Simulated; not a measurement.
# Rb₂O: strain energy, fitted

Rb₂O, Fm-3m, a = 6.693 Å. The program: PBEsol, PAW, 420 eV, Γ-centred 6×6×4 mesh on 6 atoms, Gaussian smearing 0.02 eV; no spin polarisation. Series: equal strain along all axes, cell held, atoms fixed by symmetry; x is the strain in per cent. y is the free energy over the unstrained cell, V0 = 24.980 Å³/atom.

| x (%) | y (meV/atom) |
| --- | --- |
| -4.5 | ? |
| -3.0 | 18.51 |
| -1.5 | 4.23 |
| 0.0 | 0.00 |
| 1.5 | 4.30 |
| 3.0 | 15.78 |
| 4.5 | 33.27 |

**Question.** Fit y = c2 x² + c3 x³ to the other rows, turn c2 into a modulus, and predict the missing energy.

**Answer.** Least squares on the rows shown. y = 1.8943 x² − 0.054913 x³. In eV per unit strain² c2 is 18.94; the stiffness is B for this strain (E = 9/2 B V0 ε², shape held): 2 × 18.94 × 160.2 / (9 × 24.980) = 27 GPa. The unstrained cell keeps some stress along the strain, worth a slope of 0.18 meV/atom per %, which the form leaves out. At x = -4.5 the fit asked for gives 43.36 meV/atom. The run gave 44.63 meV/atom, so the fit is 1.27 meV/atom too low, 2.8 % of the span of the series, against an rms of 0.17 meV/atom on the fitted rows. The row lies outside the fitted range. With a term in x⁴ added, a fit to the same known rows predicts 42.41 meV/atom, further off still.

Timing: 14 of the runs behind this (inputs of 6 atoms) took 7.6 to 30 s of wall time each (median 17 s), on one thread (processor not recorded). The program was a development build.
